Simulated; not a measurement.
## What DFT gives for CsHgF$_{3}$

```
CELL_PARAMETERS angstrom
4.54336 0.00000 0.00000
0.00000 4.54336 0.00000
0.00000 0.00000 4.54336
ATOMIC_POSITIONS crystal
Cs 0.00000 0.00000 0.00000
Hg 0.50000 0.50000 0.50000
F 0.00000 0.50000 0.50000
F 0.50000 0.00000 0.50000
F 0.50000 0.50000 0.00000
```

Level: PBE, no spin polarisation; 420 eV; 6×6×6 Γ-centred mesh; fermi-dirac occupations (width 0.0299 eV); the program, fixed geometry.

- Formation energy: -1.96 eV an atom against the elements' usual phases (free molecules for gases, crystals otherwise, with no correction for O₂ or N₂), so it is bound against them; other compounds may still compete. Relaxing would lower it.
- Electronic structure: The gap is 0.66 eV, indirect (the least direct gap found is 2.93 eV). A semilocal functional usually gives too small a gap.
- Forces: The forces vanish by the symmetry of the sites.
- Charges: Bader charges in e: Cs +0.91, Hg +1.25, F -0.72. In the mean Hg gives up most and F takes most.

Origin: a database entry at a rescaled volume. Caveats: no spin-orbit coupling, which can shift this gap by tenths of an eV.

Cost: the run behind this (5 atoms in its input) needed 34 s of wall time on one thread (processor not recorded). The program was a development build.
